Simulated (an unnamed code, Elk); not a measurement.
**NbN: Fourier components of the all-electron density**

```
Nb N
1.0
     2.96700    0.00000    0.00000
    -1.48350    2.56950    0.00000
     0.00000    0.00000    5.53800
Nb N
2 2
Direct
  0.33333 0.66667 0.25000
  0.66667 0.33333 0.75000
  0.00000 0.00000 0.00000
  0.00000 0.00000 0.50000
```

Atom numbers follow the list: Nb1, Nb2, N3, N4.

The conventional cell has a = 2.967 Å, b = 2.967 Å, c = 5.538 Å, α = 90.00°, β = 90.00°, γ = 120.00°. Around Nb (atom 1) lie 6 N at 2.20 Å. Around N (atom 3) lie 6 Nb at 2.20 Å.

The geometry is COD entry 1539168, unchecked; take it as a test cell.

Theory: Elk 11.2.3 with local patches, DFT, PBE, all-electron APW+lo, Dirac cores, scalar-relativistic bands.

Sampling and basis: a Γ-centred 11×11×5 k mesh, Fermi–Dirac smearing of 0.0272 eV, R·Kmax = 8 on the mean sphere radius, lmax = 10, no spin polarisation; the unnamed code's LAPW agrees with Elk's plain run of this crystal in finding no gap (where the two part, Elk's levels and gaps are left out).

|F| is in electrons for the cell listed above (4 atoms), for atoms at rest (no thermal factor, no anomalous dispersion); h k l refer to that cell's reciprocal vectors, one member of each set of equal d and |F|.

| h k l | count | d (Å) | sin θ/λ (1/Å) | F modulus (e) |
| --- | --- | --- | --- | --- |
| 0 0 1 | 2 | 5.5380 | 0.090 | 0.00 |
| 0 0 2 | 2 | 2.7690 | 0.181 | 56.12 |
| 0 1 0 | 6 | 2.5695 | 0.195 | ? |
| 1 -1 1 | 12 | 2.3308 | 0.215 | 54.24 |
| 1 -1 2 | 12 | 1.8835 | 0.265 | ? |
| 0 0 3 | 2 | 1.8460 | 0.271 | 0.00 |
| 1 0 -3 | 12 | 1.4992 | 0.334 | 45.76 |
| 1 -2 0 | 6 | 1.4835 | 0.337 | 58.44 |
| 1 -2 1 | 12 | 1.4330 | 0.349 | ? |
| 0 0 4 | 2 | 1.3845 | 0.361 | 56.46 |
| 1 -2 -2 | 12 | 1.3077 | 0.382 | 44.48 |
| 2 -2 0 | 6 | 1.2847 | 0.389 | 19.76 |

(1) Fill in the row 1 -2 1.

(2) Fill in the row 1 -1 2.

(3) Fill in the row 0 1 0.

(4) What is F(000)?

Answers

(1) |F| = 0.00 e.

(2) |F| = 36.68 e.

(3) |F| = 22.55 e.

(4) The number of electrons in the cell, 96.

Wall time with 4 atoms in the input: unnamed code, 1.7 min, on one thread of Arm Neoverse V1. The hosts were shared, so the times are rough. The unnamed code was a development build.
